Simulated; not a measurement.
SiO2 at a changed volume — quadrupolar parameters

The cell is a COD entry, relaxed with PBE at fixed cell and then changed (volume scaled by 1.06, ions relaxed).

```cif
data_SiO2
_symmetry_space_group_name_H-M 'P3_121'
_symmetry_Int_Tables_number 152
_cell_length_a 4.8687
_cell_length_b 4.8687
_cell_length_c 5.4086
_cell_angle_alpha 90.000
_cell_angle_beta 90.000
_cell_angle_gamma 120.000
loop_
_atom_site_label
_atom_site_type_symbol
_atom_site_symmetry_multiplicity
_atom_site_Wyckoff_symbol
_atom_site_fract_x
_atom_site_fract_y
_atom_site_fract_z
Si Si 3 b 0.4627 0.0000 0.8333
O O 6 c 0.4089 0.2800 0.7243
```

One atom of each set is listed.

Computed with an electronic-structure code: DFT, PBE, plane waves and PAW, scalar-relativistic, 420 eV cutoff, Γ-centred 7×7×6 k-points, Fermi–Dirac smearing 0.02 eV.

C_Q = eQV_zz/h, which is 24.18 MHz for Q = 1 b and V_zz = 10²¹ V/m²; η = (V_xx − V_yy)/V_zz.

17O: I = 5/2, Q = -25.58 mb. Q values from Pyykkö, Mol. Phys. 116, 1328 (2018).

```json
{"site": "Si", "atoms": "3", "first shell": "4 O at 1.62–1.63 Å", "V_zz (10²¹ V/m²)": "0.69", "η": "0.65", "C_Q (MHz)": "–"}
{"site": "O", "atoms": "6", "first shell": "2 Si at 1.62–1.63 Å, angle 139°", "V_zz (10²¹ V/m²)": "9.21", "η": "0.27", "C_Q (MHz)": "-5.70"}
```

At O V_zz runs parallel to the line that joins its two neighbours (within 1°).

Si has no stable isotope with a ground-state quadrupole moment in the table, so no C_Q is given.

The run behind this (9 atoms in its input) took 9.4 s (wall time) on 4 threads of Intel Xeon Platinum 8488C (Sapphire Rapids), with a peak memory of 0.51 GiB. The command was `dft run input.yaml --threads 4 --pin off --max-ram 8192MiB --backend cpu --events-out ev --progress --plain --runs-dir out`. The host was shared with other jobs. The program was a development build.
